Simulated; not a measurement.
Mg3B7ClO13, one structure, two calculations

Cell: a computed structure from the Materials Project (it need not be an observed phase), taken as it stands.

```cif
data_Mg3B7ClO13
_symmetry_space_group_name_H-M 'F-43c'
_symmetry_Int_Tables_number 219
_cell_length_a 12.0274
_cell_length_b 12.0274
_cell_length_c 12.0274
_cell_angle_alpha 90.000
_cell_angle_beta 90.000
_cell_angle_gamma 90.000
loop_
_atom_site_label
_atom_site_type_symbol
_atom_site_symmetry_multiplicity
_atom_site_Wyckoff_symbol
_atom_site_fract_x
_atom_site_fract_y
_atom_site_fract_z
Mg Mg 24 d 0.7500 0.5000 0.5000
B7 B 24 c 0.0000 0.7500 0.2500
B8 B 32 e 0.8304 0.3304 0.6696
Cl Cl 8 a 0.5000 0.5000 0.5000
O23 O 96 h 0.2698 0.4308 0.6519
O38 O 8 b 0.2500 0.7500 0.2500
```

One atom of each set is listed; the run and its k-mesh use a cell of 48 atoms with edges of 8.50, 8.50, 8.50 Å.

First run. The numbers come from a DFT calculation (PBE, plane waves and PAW, scalar-relativistic, 420 eV cutoff, Γ-centred 4×4×4 k-points, Fermi–Dirac smearing 0.02 eV).

```csv
site,V_zz (10²¹ V/m²),η
Mg,4.28,0.00
B7,-0.058,0.00
B8,1.32,0.00
O23,-8.95,0.77
```

Second run. The same atoms and settings, except that the functional is r2SCAN and the cutoff is 500 eV.

(1) What does the second run give?

Answers

(1) 

```csv
site,V_zz,η,change of V_zz
Mg,4.30,0.00,+0.02
B7,-0.059,0.00,0.00
B8,1.40,0.00,+0.08
O23,-8.96,0.78,-0.01
```

The largest change of V_zz is on B8, from 1.32 to 1.40. In per cent, |V_zz| changes by +1 on Mg, +5 on B, 0 on O (all sites that start above 0.5). Sites without a gradient aren't listed.

For the first run: At this cell the PBE pressure is 6 GPa, so with PBE the cell would grow if it were relaxed. The entry's cell may itself be off.

Cost: of two timed runs behind this (inputs of 48 atoms), the shorter needed 81 s of wall time and the longer 2.6 min, on one thread of Intel Xeon Platinum 8259CL (Skylake/Cascade Lake). Launch command: `dft run input.yaml --threads 1 --pin off --max-ram 2560MiB --backend cpu --events-out ev --progress --plain --runs-dir out`. The hosts were shared, so the times are rough. The program was a development build.
